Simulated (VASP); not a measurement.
Crystal: MnIr.

```
CELL_PARAMETERS angstrom
2.72590 0.00000 0.00000
0.00000 2.72590 0.00000
0.00000 0.00000 3.64300
ATOMIC_POSITIONS crystal
Ir 0.00000 0.00000 0.00000
Mn 0.50000 0.50000 0.50000
```

| Item | Value |
| --- | --- |
| Program | VASP 6.6.1 |
| Task | single point |
| Functional | PBE |
| Potentials or basis | VASP PAW PBE potentials, release 64 (Ir, Mn_pv) |
| Cutoff | 520 eV |
| k mesh | 10 × 10 × 7 |
| Occupations | fermi-dirac, width 0.05 eV |
| Spin | collinear spin, ferromagnetic start |
| Starting moments | [0.6, 4.0] μB |

On this cell: pressure -9.9 GPa; largest force under 0.003 eV/Å; net moment 1.61 μB per cell; site moments Ir -0.19; Mn +1.76 μB; band gap on the k mesh none (metal or under the smearing width).

The same run follows on a disturbed copy (atoms moved at random, drawn with an rms of 0.05 Å):

```
CELL_PARAMETERS angstrom
2.72590 0.00000 0.00000
0.00000 2.72590 0.00000
0.00000 0.00000 3.64300
ATOMIC_POSITIONS crystal
Ir 0.98584 0.01354 0.99862
Mn 0.50035 0.51040 0.50239
```

What changes?

The energy (extrapolated to zero smearing) moves by +2.2 meV/atom; pressure -9.9 GPa; largest force 0.206 eV/Å; net moment 1.61 μB per cell; site moments Ir -0.19; Mn +1.75 μB; band gap on the k mesh none (metal or under the smearing width).

Forces on the atoms (eV/Å):
```
Ir   0.177 -0.038  0.100
Mn  -0.177  0.038 -0.100
```

Stress tensor (GPa, compression positive):
```
-12.21  -0.03   0.12
 -0.03 -12.23  -0.03
  0.12  -0.03  -5.14
```

Run times: of two timed runs behind this (PBE single point; inputs of 2 atoms), the shorter needed 63 s of wall time and the longer 4.7 min, on one MPI rank of Intel Xeon Platinum 8488C (Sapphire Rapids). Launch command: `mpirun -np 1 vasp_std > vasp.out`. The hosts were shared with other jobs, which can slow a run.
